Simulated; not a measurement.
Clean, relaxed (001) surface of Cu, space group P6_3/mmc (No. 194) (top face towards +c; atoms held fixed, by place in the list: 1, 2):

```
CELL_PARAMETERS angstrom
2.53050 0.00000 0.00000
-1.26525 2.19148 0.00000
0.00000 0.00000 23.19478
ATOMIC_POSITIONS crystal
Cu 0.66667 0.33333 0.36646
Cu 0.33333 0.66667 0.45549
Cu 0.66667 0.33333 0.54373
Cu 0.33333 0.66667 0.63180
```

Computed with an electronic-structure code, DFT r2SCAN, scalar-relativistic, plane waves, PAW. Settings: cutoff 500 eV, Γ-centred mesh 12×12×1 on the computed 4-atom cell, Gaussian smearing of 0.10 eV; no spin polarisation. The cell repeats along c with a dipole correction in the vacuum.

E_ads counts from the clean slab and the free adsorbate (spin-polarised where it has unpaired electrons); negative means bound. With the adsorbate the cell is lengthened along c to keep the vacuum.

Task: B (atom) is put at the hollow (Cu-Cu-Cu) at (0.00, 0.00) site, one adsorbate per 5.5 Å². What structure does it relax to?

Result: E_ads = -4.01 eV. Contacts: B–Cu 2.13 Å.

```
Cu B
1.0
     2.53050    0.00000    0.00000
    -1.26525    2.19148    0.00000
     0.00000    0.00000   25.19478
Cu B
4 1
Direct
  0.66667 0.33333 0.33737
  0.33333 0.66667 0.41933
  0.66667 0.33333 0.50110
  0.33333 0.66667 0.58451
  0.00000 0.00000 0.64615
```

Each end is the local minimum or symmetric point that its start leads to. This isn't the usual crystal structure of Cu. The slab is only 6.2 Å thick, so the energies aren't converged with thickness.

For at least one of the starts the bottom face's work function also shifts by over 0.1 eV: the slab is too thin to screen the adsorbate, so the work functions aren't converged with thickness.

The adsorbed runs have no spin polarisation, so weakly bound open-shell ends lie too high.

Wall-clock times, where recorded: r2SCAN relaxation (4 runs, 4 to 5 atoms), 22 to 93 s each on 2 threads of AMD EPYC 9R45 (Zen 5); r2SCAN cell relaxation (2 atoms), 46 s on one thread of AMD EPYC 7R43 (Zen 3); r2SCAN single point, 31 min on 8 threads (processor not recorded). Launch command of the longest: `dft run input.yaml --threads 8 --pin off --max-ram 22528MiB --backend cpu --events-out ev --progress --plain --runs-dir out`. Each time covers all that its run computed. Some hosts were shared, and the program was a development build.
